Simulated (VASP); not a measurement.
Wanted: the native input for a VASP 6.6.1 run.

```yaml
Task: single point
Functional: PBE
Potentials_or_basis: VASP PAW PBE potentials, release 64 (Mo_sv, Se)
Cutoff: 520 eV
k_mesh: 9 × 9 × 1
Occupations: fermi-dirac, width 0.05 eV
Spin: no spin polarisation
Further_INCAR_settings: ALGO = Normal; EDIFF = 1e-07; NBANDS = 64
```

The structure of MoSe2 lies in POSCAR:

```
MoSe2
1.0
    3.3211509288      0.0000000000      0.0000000000
   -1.6605754644      2.8762010742      0.0000000000
    0.0000000000      0.0000000000     36.0444960177
Mo Se
4 8
Direct
    0.3198240000      0.6721150000      0.0948360000
    0.3440840000      0.6699470000      0.7182220000
    0.6734250000      0.3458450000      0.2823830000
    0.6679090000      0.3414890000      0.9060220000
    0.6655430000      0.3249890000      0.0497620000
    0.6777960000      0.3485320000      0.6714300000
    0.3320280000      0.6617410000      0.2370680000
    0.3280910000      0.6599980000      0.8597460000
    0.6406520000      0.3137580000      0.1395930000
    0.6664760000      0.3360280000      0.7624200000
    0.3486810000      0.6849820000      0.3293400000
    0.3365540000      0.6786700000      0.9526410000
```

The cell isn't the ideal one: atoms moved at random, drawn with an rms of 0.05 Å.

One way to write it, as run:

INCAR

```
SYSTEM = MoSe2
  PREC = Accurate
  ENCUT = 520
  EDIFF = 1E-7
  ISMEAR = -1
  SIGMA = 0.05
  LREAL = .FALSE.
  LASPH = .TRUE.
  NELM = 80
  ALGO = Normal
  ISIF = 2
  LWAVE = .FALSE.
  LCHARG = .FALSE.
  GGA = PE
  NBANDS = 64
```

KPOINTS

```
regular mesh
0
G
  9 9 1
  0 0 0
```

Potentials or basis: VASP PAW PBE potentials, release 64 (Mo_sv, Se).

Command:

```sh
$ cat potpaw_PBE.64/Mo_sv/POTCAR potpaw_PBE.64/Se/POTCAR > POTCAR
$ mpirun -np 1 vasp_std > vasp.out
```

Results of the run:

```json
{
 "Largest force": "1.434 eV/Å",
 "Band gap on the k mesh": "1.02 eV, indirect (least direct gap 1.25 eV)"
}
```

Wall time 25 min on 1 thread of Intel(R) Xeon(R) 6975P-C (Granite Rapids), on a shared host, peak memory 0.9 GiB.
